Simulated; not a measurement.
# ZrSe3 (P2_1/m): notebook

The runs below take ZrSe3 through relaxation of cell and atoms, with PBEsol, PBEsol+D3(BJ), PBEsol+D3(BJ)-ATM, PBEsol+D4.

Everything below comes from runs of the program. Logs are shortened: lines on timing, memory, paths and dates and some standing lists are left out, and cuts for length are marked.

**1. The structure**

The structure is monoclinic, space group P2_1/m (No. 11). The conventional cell has a = 5.411 Å, b = 3.749 Å, c = 9.444 Å, α = 90.00°, β = 97.48°, γ = 90.00°. Around Zr (site symmetry m) lie 8 Se at 2.72 to 2.87 Å. Se (site symmetry m) is surrounded by 1 Se at 2.34 Å. Around Se (site symmetry m) lie 1 Se at 2.34 Å. Se (site symmetry m) has 4 Zr at 2.72 to 2.87 Å as nearest neighbours.

**2. Relaxation of cell and atoms, PBEsol**

input.yaml

```yaml
crystal:
  lattice:
    - [5.4109, 0.0, 0.0]
    - [0.0, 3.7488, 0.0]
    - [-1.2294209091, 0.0, 9.3636349901]
  atoms:
    - { symbol: Zr, position: [0.715, 0.75, 0.344] }
    - { symbol: Zr, position: [0.285, 0.25, 0.656] }
    - { symbol: Se, position: [0.112, 0.75, 0.831] }
    - { symbol: Se, position: [0.888, 0.25, 0.169] }
    - { symbol: Se, position: [0.544, 0.75, 0.826] }
    - { symbol: Se, position: [0.456, 0.25, 0.174] }
    - { symbol: Se, position: [0.238, 0.75, 0.446] }
    - { symbol: Se, position: [0.762, 0.25, 0.554] }
hamiltonian:
  xc: pbesol
  pseudopotentials: { kind: paw }
kpoints:
  mp_grid: { grid: [5, 7, 3] }
scf:
  occupations: { method: fermi_dirac, width: 0.05 }
output:
  forces: true
  stress: true
  eigenvalues: true
relax:
  f_tol: 0.01
  max_steps: 40
  cell: { stress_tol: 0.05 }
```

Potentials or basis: built-in PAW.

On the command line:

```console
dft run input.yaml --threads 4 --pin off --max-ram 11264MiB --backend cpu --events-out ev --progress --plain --runs-dir out
```

What it wrote:

```text
Warning: RAYON_NUM_THREADS=4 ignored (pool sized by the plan → 4); use --threads N
Engine: dft, aarch64-unknown-linux-gnu
Pseudopotentials: kind: paw
Pseudopotential: Zr, paw, valence charge 12, recommended cutoff 420 eV (normal), Zr.paw
Pseudopotential: Se, paw, valence charge 16, recommended cutoff 420 eV (normal), Se.paw
Functional definition: PBEsol
  exchange = pbesol_x
  correlation = pbesol_c
Crystal: 8 atoms, lattice volume = 189.936 Å³
Basis set: ecut = 420 eV, 3689 PW (Γ), exchange–correlation on 80×54×128 points (8 copies of the dense FFT grid, shifted against one another)
Bands: 72, of which v1, the nominal top of the filled ones, is band 60 counted from 1 (59 counted from 0)
Symmetry: 4 space group operations
Space group: P21/m (ITA 11), of the structure as read, at distance tolerance 5.7e-5 Å
k-points: 32 of 105
Non-local potential: Zr, projectors of the file, l = 0: 3, l = 1: 2, l = 2: 2, l = 3: 2
Non-local potential: Se, projectors of the file, l = 0: 2, l = 1: 2, l = 2: 3, l = 3: 1
PAW form: soft (Blöchl's): semilocal exchange-correlation on the pseudo side does not see the compensation charge
PAW frozen core: Zr, regenerated for the run's functional, and the local potential with it (the file was generated under x = pbe(κ = 0.804, μ = 0.2195149727645171), c = pbe(β = 0.06672455060314922))
PAW frozen core: Se, regenerated for the run's functional, and the local potential with it (the file was generated under x = pbe(κ = 0.804, μ = 0.2195149727645171), c = pbe(β = 0.06672455060314922))
PAW one-centre angular grid: Zr, 590 points (default); XC on 64 Gauss nodes
PAW one-centre angular grid: Se, 590 points (default); XC on 64 Gauss nodes
Initial density: superposition of atomic densities (neutral atoms: chi_scale 0, normalization atom), corrected by the library's trained network
Initial wavefunctions: pseudopotential atomic-orbital guess
Functional: x = pbesol(κ = 0.804, μ = 0.12345679012345678), c = pbesol(β = 0.046)
SCF iter   1: F=—  HF=-40811.217936 eV  |F-HF|=—  |Δ(HF+E_count)|=         —  Δρ=4.52e-3  dr2=1.06e-1  ethr=1.77e-3  ⟨swp⟩=5.5  Hψ=8223  notcnv=0  defer=40
preconditioner: auto → Resta (q_TF=auto, 2.527 Å⁻¹)  ε∞=5.4  [insulator: Δε(μ)=0.536 eV  Ē_g=8.554 eV  σ=0.050 eV  W_gap=0.99  n_scr=52 (ndim 8)  ℏωp=17.9 eV  f_vac=0.061  D(μ)=0.01/eV (n_scr^D=0)  ε∞_Penn≈5.4]
SCF iter   2: F=—  HF=-40811.205630 eV  |F-HF|=—  |Δ(HF+E_count)|=   1.23e-2  Δρ=2.18e-3  dr2=6.62e-3  ethr=8.84e-5  ⟨swp⟩=2.0  Hψ=2947  notcnv=0  defer=130
SCF iter   3: F=—  HF=-40811.206416 eV  |F-HF|=—  |Δ(HF+E_count)|=   7.86e-4  Δρ=1.14e-3  dr2=1.91e-3  ethr=5.52e-6  ⟨swp⟩=2.0  Hψ=2645  notcnv=0  defer=130
SCF iter   4: F=—  HF=-40811.206936 eV  |F-HF|=—  |Δ(HF+E_count)|=   5.20e-4  Δρ=1.76e-4  dr2=7.53e-5  ethr=1.59e-6  ⟨swp⟩=2.0  Hψ=2814  notcnv=0  defer=130
SCF iter   5: F=—  HF=-40811.206951 eV  |F-HF|=—  |Δ(HF+E_count)|=   1.52e-5  Δρ=5.14e-5  dr2=7.77e-6  ethr=6.27e-8  ⟨swp⟩=2.2  Hψ=4074  notcnv=0  defer=130
SCF iter   6: F=—  HF=-40811.206954 eV  |F-HF|=—  |Δ(HF+E_count)|=   2.63e-6  Δρ=1.90e-5  dr2=9.04e-7  ethr=6.48e-9  ⟨swp⟩=2.0  Hψ=4040  notcnv=0  defer=130
SCF iter   7: F=—  HF=-40811.206954 eV  |F-HF|=—  |Δ(HF+E_count)|=   2.63e-7  Δρ=6.56e-6  dr2=1.22e-7  ethr=7.54e-10  ⟨swp⟩=2.0  Hψ=4039  notcnv=0  defer=130
SCF iter   8: F=-40811.206954 eV  HF=-40811.206954 eV  |F-HF|=1.19e-8  |Δ(HF+E_count)|=   9.00e-8  Δρ=2.39e-6  dr2=1.79e-8  ethr=8.33e-11  ⟨swp⟩=8.8  Hψ=9648  notcnv=0
SCF 1 converged in 8 iterations: F = -40811.206954 eV  dr2 = 1.79e-8
relax step   1: F+E_penalty+E_count = -40811.20695424 eV  Δ(F+E_penalty+E_count) = +0.000e0 eV  max|allowed force component| = 2.698e-1 eV/Å  Δτ_max = 0.0000 Å  P = -0.429 GPa  Ω = 189.936 Å³  (8 SCF iters, dr2 threshold 1.00e-7 eV, accepted)
Crystal: 8 atoms, lattice volume = 184.384 Å³
Basis set: ecut = 420 eV, 3571 PW (Γ), exchange–correlation on 80×54×128 points (8 copies of the dense FFT grid, shifted against one another)
Initial density: handed on by an earlier stage of this run
Initial wavefunctions: those handed on with the density
iter 1 solved again at ethr=1.56e-4 eV; its pass at ethr=3.10e-3 eV (dr2=1.87e-1 eV) is discarded
SCF iter   1: F=—  HF=-40811.211422 eV  |F-HF|=—  |Δ(HF+E_count)|=         —  Δρ=5.91e-3  dr2=1.88e-1  ethr=1.56e-4  ⟨swp⟩=1.9  Hψ=9557  notcnv=0
[... 69 lines left out ...]
SCF iter   2: F=—  HF=-40811.234145 eV  |F-HF|=—  |Δ(HF+E_count)|=   2.89e-4  Δρ=8.47e-5  dr2=2.97e-7  ethr=9.60e-10  ⟨swp⟩=2.0  Hψ=2993  notcnv=0
SCF iter   3: F=—  HF=-40811.234237 eV  |F-HF|=—  |Δ(HF+E_count)|=   9.26e-5  Δρ=5.48e-6  dr2=5.10e-9  ethr=2.47e-10  ⟨swp⟩=2.0  Hψ=3008  notcnv=0
SCF iter   4: F=—  HF=-40811.234238 eV  |F-HF|=—  |Δ(HF+E_count)|=   3.71e-7  Δρ=4.77e-7  dr2=6.62e-10  ethr=4.25e-12  ⟨swp⟩=2.0  Hψ=4161  notcnv=0
SCF iter   5: F=—  HF=-40811.234238 eV  |F-HF|=—  |Δ(HF+E_count)|=  2.76e-10  Δρ=2.13e-7  dr2=1.27e-10  ethr=1.00e-12  ⟨swp⟩=1.8  Hψ=2505  notcnv=0
SCF iter   6: F=-40811.234238 eV  HF=-40811.234238 eV  |F-HF|=7.28e-12  |Δ(HF+E_count)|=  1.31e-10  Δρ=6.26e-8  dr2=1.90e-11  ethr=1.00e-12  ⟨swp⟩=4.0  Hψ=7765  notcnv=0
SCF 7 converged in 6 iterations: F = -40811.234238 eV  dr2 = 1.90e-11
relax step   7: F+E_penalty+E_count = -40811.23423755 eV  Δ(F+E_penalty+E_count) = +2.688e-4 eV  max|allowed force component| = 5.616e-3 eV/Å  Δτ_max = 0.0000 Å  P = -0.001 GPa  Ω = 187.544 Å³  stress off target by 1.42e-2 GPa  SCF on the basis re-selected at this cell (its energy is not comparable with the rows above)  (6 SCF iters)
basis re-selected at this cell: Δ(F+E_penalty+E_count) = +2.688e-4 eV, ΔP = -0.000 GPa vs the last step (what re-selecting the basis moved, of the pressure what is left beyond the Pulay correction that the steps carried, after the strain that the cell walked since its last selection, with what the two solves' SCF thresholds leave and, on support functions, any second-order correction that the steps lacked; it is no measure of the basis error at this ecutwfc). The dense FFT grid was sized anew with the basis: this SCF ran on 36×25×64 points, the steps before it on 40×27×64, so part of this shift can come from that change (see relax.cell in the input reference). This SCF's stress stands 1.42e-2 GPa from its target on what of the cell is left free (relax.cell.stress_tol is 5.00e-2 GPa) and its largest allowed force component is 5.62e-3 eV/Å (relax.f_tol is 1.00e-2 eV/Å): within both
SCF converged after 6 iterations
Free energy (F): -40811.234238 eV
Harris-Foulkes:  -40811.234238 eV  (|F-HF|=7.28e-12)
Internal energy: -40811.232819 eV  (E = F + TS)
E sigma→0 (E₀):  -40811.233528 eV
Entropy (-TS):   -0.001418 eV (-0.177 meV/atom)
Fermi energy:    9.922265 eV
--- Per-component energies (eV) ---
  E_band       = -2450.265742
  E_kinetic    = 1380.694251
  E_local      = -16364.565062  (includes V_loc(G=0)·N_el)
  E_nonlocal   = -3394.128919
  E_hartree    = 7878.669329
  E_xc         = -944.433259
  E_vxc        = -973.846674  (∫ρ·V_xc dr)
  E_paw        = -17006.624966  (= ΣΔE_a)
  E_vpaw       = 1144.245255  (= ΣTr[D̂ρ^β])
  E_aug_tail   = -0.003577  (compensation charges beyond the density's cutoff)
  E_ewald      = -12367.222760
  E_core_change = 6.382143  (= ΣΔE_core)
  E_smearing   = -0.001418  (= −TS)
  E_closure    = 0.000000  (closes the sum)
  Σ components = -40811.234238   (vs F -40811.234238, Δ=0.00e0)
--- Forces (eV/Å), atoms counted from 1 ---
  atom   1  Zr    -0.00094660    -0.00000000    -0.00004150
  atom   2  Zr     0.00094660     0.00000000     0.00004150
  atom   3  Se    -0.00161747    -0.00000000     0.00561596
  atom   4  Se     0.00161747     0.00000000    -0.00561596
  atom   5  Se     0.00168182     0.00000000     0.00349096
  atom   6  Se    -0.00168182    -0.00000000    -0.00349096
  atom   7  Se     0.00075634     0.00000000     0.00250378
  atom   8  Se    -0.00075634     0.00000000    -0.00250378
  max |Σ_I F_I| component: 8.67e-19 eV/Å
--- Stress (GPa, compression-positive) ---
       -0.007683       0.000000       0.002323
        0.000000      -0.009952      -0.000000
        0.002323      -0.000000       0.013922
  P = ⅓ Tr σ = -0.0012 GPa (-0.012 kbar)
--- Band table (eV; the first three rows and the last of 32) ---
  k-point 0: bands = ["-39.2528", "-39.2522", "-38.2452", "-38.2452", "-38.1615", "-38.1615", "-38.1490", "-38.1490", "-38.1455", "-38.1454", "-38.1197", "-38.1197", "-38.1135", "-38.1135", "-37.9481", "-37.9480", "-37.9447", "-37.9447", "-37.9313", "-37.9312", "-37.9282", "-37.9282", "-37.2915", "-37.2900", "-37.2882", "-37.2879", "-37.2781", "-37.2773", "-37.2770", "-37.2750", "-37.2705", "-37.2701", "-17.4211", "-17.3898", "-17.3118", "-17.3050", "-17.2535", "-17.2350", "-5.2329", "-4.9083", "-3.3038", "-2.2261", "-1.4080", "-1.3873", "3.5039", "3.8498", "4.9404", "5.0789", "5.3096", "6.5817", "6.7314", "7.0853", "7.6752", "8.5840", "8.8164", "8.9334", "8.9721", "9.0873", "9.5054", "9.7826", "10.3326", "10.6960", "12.4624", "12.6069", "12.7860", "13.0043", "13.0902", "13.2792", "13.3312", "13.9113", "14.0558", "14.5793"]
  k-point 1: bands = ["-39.2528", "-39.2522", "-38.2452", "-38.2452", "-38.1615", "-38.1615", "-38.1490", "-38.1490", "-38.1455", "-38.1454", "-38.1197", "-38.1197", "-38.1135", "-38.1135", "-37.9481", "-37.9480", "-37.9447", "-37.9447", "-37.9313", "-37.9312", "-37.9282", "-37.9282", "-37.2915", "-37.2900", "-37.2882", "-37.2879", "-37.2781", "-37.2773", "-37.2770", "-37.2750", "-37.2705", "-37.2701", "-17.4211", "-17.3899", "-17.3118", "-17.3050", "-17.2535", "-17.2350", "-5.1651", "-4.9964", "-3.2754", "-2.2264", "-1.4091", "-1.3864", "3.5447", "3.8224", "4.4036", "5.0841", "6.1301", "6.5766", "6.7175", "7.1155", "7.7269", "8.3402", "8.6088", "8.9044", "8.9790", "9.0795", "9.4815", "9.7185", "10.1553", "10.8805", "12.4933", "12.5627", "12.7995", "13.0003", "13.0191", "13.2615", "13.3323", "14.1649", "14.3774", "14.5888"]
  k-point 2: bands = ["-39.2516", "-39.2511", "-38.2452", "-38.2452", "-38.1615", "-38.1615", "-38.1489", "-38.1489", "-38.1456", "-38.1456", "-38.1198", "-38.1197", "-38.1135", "-38.1135", "-37.9479", "-37.9477", "-37.9446", "-37.9446", "-37.9312", "-37.9311", "-37.9281", "-37.9281", "-37.2915", "-37.2901", "-37.2882", "-37.2879", "-37.2780", "-37.2771", "-37.2769", "-37.2751", "-37.2704", "-37.2699", "-17.4121", "-17.3866", "-17.3423", "-17.3392", "-17.2488", "-17.2321", "-5.1346", "-4.8572", "-3.2484", "-2.2164", "-1.3653", "-1.3466", "3.6166", "3.8228", "5.0329", "5.2054", "5.3262", "6.3129", "6.6122", "6.9768", "7.1638", "8.3743", "8.6053", "8.7174", "8.7953", "8.8678", "8.8853", "9.1758", "10.8240", "11.2076", "12.5157", "12.6659", "12.6773", "12.8582", "12.9954", "13.1315", "13.5240", "13.9090", "14.7169", "14.7528"]
  k-point 31: bands = ["-39.2464", "-39.2464", "-38.2389", "-38.2389", "-38.1671", "-38.1671", "-38.1470", "-38.1470", "-38.1449", "-38.1449", "-38.1212", "-38.1212", "-38.1155", "-38.1155", "-37.9470", "-37.9469", "-37.9442", "-37.9442", "-37.9306", "-37.9306", "-37.9277", "-37.9277", "-37.2915", "-37.2914", "-37.2879", "-37.2878", "-37.2772", "-37.2768", "-37.2762", "-37.2759", "-37.2697", "-37.2696", "-17.4764", "-17.4757", "-17.3683", "-17.3657", "-17.2305", "-17.2292", "-4.3899", "-4.3533", "-2.5455", "-2.4275", "-2.1665", "-2.1402", "4.5550", "4.7281", "5.5715", "5.5790", "6.1776", "6.2432", "6.4819", "6.6063", "6.6701", "6.8450", "7.6058", "7.7161", "7.7993", "8.0300", "8.3278", "8.4198", "10.3757", "10.5360", "12.0472", "12.2674", "12.4613", "12.5278", "12.8684", "13.1358", "13.7263", "13.7644", "14.4456", "14.5899"]
--- Relaxed structure (6 steps of the walk, 4 accepted, 1 SCFs on fresh bases) ---
  F+E_penalty+E_count = -40811.23423755 eV   max|allowed force component| = 5.616e-3 eV/Å   (the final SCF, on the basis selected at the relaxed cell)
  cell:  # Å, volume = 187.5439 Å³
    - [5.333816605438013, -1.2314086863229587e-19, 0.0011091543401729764]
    - [-8.531491772694946e-20, 3.7249866936283436, -7.196636223530649e-19]
    - [-1.2099872375466583, -1.7695741388325904e-18, 9.439054026278313]
  atoms:
    - { symbol: Zr, position: [0.714564170585597, 0.7500000000000001, 0.34336742550193583] }
    - { symbol: Zr, position: [0.28543582941440293, 0.25, 0.6566325744980641] }
    - { symbol: Se, position: [0.104984567390723, 0.7500000000000001, 0.8290396028576372] }
    - { symbol: Se, position: [0.8950154326092771, 0.25, 0.17096039714236272] }
    - { symbol: Se, position: [0.5495822684262905, 0.7500000000000001, 0.8240024817912132] }
    - { symbol: Se, position: [0.4504177315737094, 0.25, 0.17599751820878679] }
    - { symbol: Se, position: [0.23732079510426302, 0.7500000000000001, 0.44562591255016326] }
    - { symbol: Se, position: [0.7626792048957369, 0.25, 0.5543740874498366] }
```

It took 43 s on 4 threads of Arm Neoverse V2, shared host; peak memory 0.82 GiB.

What came out:

```yaml
Free_energy: -40811.2342 eV
Relaxed_volume: 23.44 Å³/atom
Relaxed_cell: a = 5.334 Å, b = 3.725 Å, c = 9.516 Å, α = 90.00°, β = 97.29°, γ = 90.00°
Space_group_after_relaxing_to_0.05_Å: P2_1/m (No. 11)
Energy_gained_by_relaxing: 3.4 meV/atom
Ionic_steps: 5
Pressure_after_relaxing: 0.0 GPa
Largest_force_after_relaxing: 0.006 eV/Å
Band_gap_on_the_k_mesh: 0.31 eV, indirect (least direct gap 0.44 eV)
```

Forces in eV/Å, atoms in the order of the input:
```
Zr  -0.001  0.000  0.000
Zr   0.001  0.000  0.000
Se  -0.002  0.000  0.006
Se   0.002  0.000 -0.006
Se   0.002  0.000  0.003
Se  -0.002  0.000 -0.003
Se   0.001  0.000  0.003
Se  -0.001  0.000 -0.003
```

Step by step:
```tsv
step	energy change (eV)	largest force (eV/Å)	volume (Å³)
1	0.0000	0.2733	189.94
2	-0.0245	0.0793	187.46
3	-0.0272	0.0285	187.51
4	-0.0276	0.0058	187.54
5	-0.0273	0.0058	187.54
```

Final structure:
```yaml
crystal:
  lattice:
    - [5.33382, 0.00000, 0.00111]
    - [0.00000, 3.72499, 0.00000]
    - [-1.20999, 0.00000, 9.43905]
  atoms:
    - { symbol: Zr, position: [0.71456, 0.75000, 0.34337] }
    - { symbol: Zr, position: [0.28544, 0.25000, 0.65663] }
    - { symbol: Se, position: [0.10498, 0.75000, 0.82904] }
    - { symbol: Se, position: [0.89502, 0.25000, 0.17096] }
    - { symbol: Se, position: [0.54958, 0.75000, 0.82400] }
    - { symbol: Se, position: [0.45042, 0.25000, 0.17600] }
    - { symbol: Se, position: [0.23732, 0.75000, 0.44563] }
    - { symbol: Se, position: [0.76268, 0.25000, 0.55437] }
```

Caveat: odd divisions of the mesh miss points on the zone boundary, where band edges often lie, so the gap on the mesh can be too wide; the plane-wave basis is chosen anew once the cell has moved, so the energies of steps on either side of that aren't comparable; this functional lacks dispersion, which binds the layers, so the pressure and a relaxed spacing across them are unreliable; the PAW data sets come from PBE, with cores solved anew for the run's functional, which leaves a small shift of forces and pressure.

**3. Relaxation of cell and atoms, PBEsol+D3(BJ)**

Changes to input.yaml since step 2:

```diff
@@ -17,2 +17,3 @@
   pseudopotentials: { kind: paw }
+  dispersion: d3bj
 kpoints:
```

Potentials or basis: built-in PAW.

On the command line:

```console
dft run input.yaml --threads 4 --pin off --max-ram 11264MiB --backend cpu --events-out ev --progress --plain --runs-dir out
```

Run time: 69 s. Hardware: 4 threads of Arm Neoverse V2, shared host; peak memory 0.83 GiB.

The run converged. Its results:

```yaml
Free_energy: -40814.4118 eV
Relaxed_volume: 21.57 Å³/atom
Relaxed_cell: a = 5.213 Å, b = 3.669 Å, c = 9.097 Å, α = 90.00°, β = 97.37°, γ = 90.00°
Space_group_after_relaxing_to_0.05_Å: P2_1/m (No. 11)
Energy_gained_by_relaxing: 26.3 meV/atom
Ionic_steps: 9
Pressure_after_relaxing: 0.0 GPa
Largest_force_after_relaxing: 0.003 eV/Å
Band_gap_on_the_k_mesh: none (metal or under the smearing width)
```

Forces in eV/Å, atoms in the order of the input:
```
Zr   0.000  0.000 -0.001
Zr   0.000  0.000  0.001
Se   0.001  0.000 -0.003
Se  -0.001  0.000  0.003
Se   0.001  0.000 -0.002
Se  -0.001  0.000  0.002
Se   0.001  0.000  0.003
Se  -0.001  0.000 -0.003
```

The path:
```
step  energy change (eV)  largest force (eV/Å)  volume (Å³)
   1              0.0000                0.2748       189.94
   2             -0.0637                0.4794       166.22
   3             -0.1517                0.4305       171.27
   4             -0.1882                0.2168       169.80
   5             -0.2077                0.0881       172.07
   6             -0.2119                0.0271       172.36
   7             -0.2124                0.0160       172.52
   8             -0.2124                0.0036       172.54
   9             -0.2104                0.0034       172.54
```

Final structure:
```
Zr Se
1.0
     5.21256    0.00000    0.00501
     0.00000    3.66880    0.00000
    -1.17568    0.00000    9.02088
Zr Se
2 6
Direct
  0.71281 0.75000 0.33455
  0.28719 0.25000 0.66545
  0.10726 0.75000 0.84885
  0.89274 0.25000 0.15115
  0.56541 0.75000 0.83265
  0.43459 0.25000 0.16735
  0.23638 0.75000 0.44338
  0.76362 0.25000 0.55662
```

Levels at points of the mesh, in eV from the Fermi level:
| k point | band 56 | band 57 | band 58 | band 59 | band 60 | band 61 | band 62 | band 63 | band 64 | band 65 |
| --- | --- | --- | --- | --- | --- | --- | --- | --- | --- | --- |
| (0.00, 0.00, 0.00) | -0.89 | -0.83 | -0.78 | -0.40 | 0.07 | 0.45 | 0.86 | 2.72 | 2.94 | 3.02 |

Caveat: the plane-wave basis is chosen anew once the cell has moved, so the energies of steps on either side of that aren't comparable; the PAW data sets come from PBE, with cores solved anew for the run's functional, which leaves a small shift of forces and pressure.

**4. Relaxation of cell and atoms, PBEsol+D3(BJ)-ATM**

Changes to input.yaml since step 3:

```diff
@@ -17,3 +17,3 @@
   pseudopotentials: { kind: paw }
-  dispersion: d3bj
+  dispersion: d3bjatm
 kpoints:
```

On the command line:

```console
dft run input.yaml --threads 4 --pin off --max-ram 11264MiB --backend cpu --events-out ev --progress --plain --runs-dir out
```

It took 58 s on 4 threads of Arm Neoverse V2, shared host; peak memory 0.82 GiB.

Results (log left out):

* Free energy: -40814.2012 eV
* Relaxed volume: 21.76 Å³/atom
* Relaxed cell: a = 5.226 Å, b = 3.678 Å, c = 9.135 Å, α = 90.00°, β = 97.36°, γ = 90.00°
* Space group after relaxing (to 0.05 Å): P2_1/m (No. 11)
* Energy gained by relaxing: 21.8 meV/atom
* Ionic steps: 10
* Pressure after relaxing: 0.0 GPa
* Band gap on the k mesh: none (metal or under the smearing width)

Step by step:
```csv
step,energy change (eV),largest force (eV/Å),volume (Å³)
1,0.0000,0.2753,189.94
2,-0.0265,0.4386,166.76
3,-0.1489,0.2669,174.16
4,-0.1593,0.1931,173.07
5,-0.1729,0.1438,173.96
6,-0.1758,0.0311,174.01
7,-0.1760,0.0134,174.12
8,-0.1761,0.0118,174.11
9,-0.1761,0.0003,174.12
10,-0.1742,0.0004,174.12
```

Final structure:
```xyz
8
Lattice="5.2257 0.0000 0.0049 0.0000 3.6778 0.0000 -1.1788 0.0000 9.0587" Properties=species:S:1:pos:R:3 pbc="T T T"
Zr    3.3305    2.7583    3.0427
Zr    0.7164    0.9194    6.0209
Se   -0.4334    2.7583    7.6773
Se    4.4804    0.9194    1.3863
Se    1.9674    2.7583    7.5343
Se    2.0795    0.9194    1.5293
Se    0.7126    2.7583    4.0206
Se    3.3344    0.9194    5.0430
```

Levels at points of the mesh, in eV from the Fermi level:
```
           k point  band 58  band 59  band 60  band 61  band 62  band 63
(0.00, 0.00, 0.00)    -0.79    -0.41     0.04     0.44     0.85     2.69
```

Caveat: the plane-wave basis is chosen anew once the cell has moved, so the energies of steps on either side of that aren't comparable; the PAW data sets come from PBE, with cores solved anew for the run's functional, which leaves a small shift of forces and pressure.

(Part 1 of 2 ends here.)
